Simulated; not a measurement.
Crystal: GaCuSe2.

```
Se Ga Cu
1.0
    -2.80955    2.80955    5.51300
     2.80955   -2.80955    5.51300
     2.80955    2.80955   -5.51300
Se Ga Cu
4 2 2
Direct
  0.12562 0.62500 0.00062
  0.87500 0.87438 0.49938
  0.62438 0.12500 0.99938
  0.37500 0.37562 0.50062
  0.25000 0.75000 0.50000
  0.50000 0.50000 0.00000
  0.75000 0.25000 0.50000
  0.00000 0.00000 0.00000
```

```yaml
Program: an electronic-structure code
Task: relaxation of cell and atoms
Functional: PBE
Potentials_or_basis: built-in PAW
Cutoff: "420 eV (not typed: the program's choice for these potentials)"
k_mesh: 7 × 7 × 7
Occupations: fermi-dirac, width 0.05 eV
Spin: no spin polarisation
```

At the start: volume 21.76 Å³/atom.

Problem. Where does the relaxation end?

Solution. It ends after 5 steps and the volume is 22.65 Å³/atom (+4.1 %); space group I-42d (No. 122, to 0.05 Å).

The path:
```
step  energy change (eV)  largest force (eV/Å)  volume (Å³)
   1              0.0000                0.3916       174.07
   2             -0.0837                0.0860       179.60
   3             -0.0882                0.0127       181.08
   4             -0.0883                0.0002       181.18
   5             -0.0898                0.0000       181.18
```

Final structure:
```cif
data_structure
_symmetry_space_group_name_H-M 'P 1'
_symmetry_Int_Tables_number 1
_cell_length_a 6.9135
_cell_length_b 6.9135
_cell_length_c 6.9135
_cell_angle_alpha 131.561
_cell_angle_beta 131.561
_cell_angle_gamma 70.924
_cell_volume 181.18
loop_
_atom_site_label
_atom_site_type_symbol
_atom_site_fract_x
_atom_site_fract_y
_atom_site_fract_z
_atom_site_occupancy
Se1 Se 0.11879 0.62500 0.99379 1
Se2 Se 0.87500 0.88121 0.50621 1
Se3 Se 0.63121 0.12500 0.00621 1
Se4 Se 0.37500 0.36879 0.49379 1
Ga1 Ga 0.25000 0.75000 0.50000 1
Ga2 Ga 0.50000 0.50000 0.00000 1
Cu1 Cu 0.75000 0.25000 0.50000 1
Cu2 Cu 0.00000 0.00000 0.00000 1
```

Caveat: the plane-wave basis is chosen anew once the cell has moved, so the energies of steps on either side of that aren't comparable; the run has no spin polarisation.

Timing: the PBE cell relaxation behind this (8 atoms in its input) took 69 s on 4 threads of Intel Xeon Platinum 8375C (Ice Lake), with a peak memory of 0.96 GiB. Command: `dft run input.yaml --threads 4 --pin off --max-ram 11264MiB --backend cpu --events-out ev --progress --plain --runs-dir out`. The host was shared, and the program was a development build.
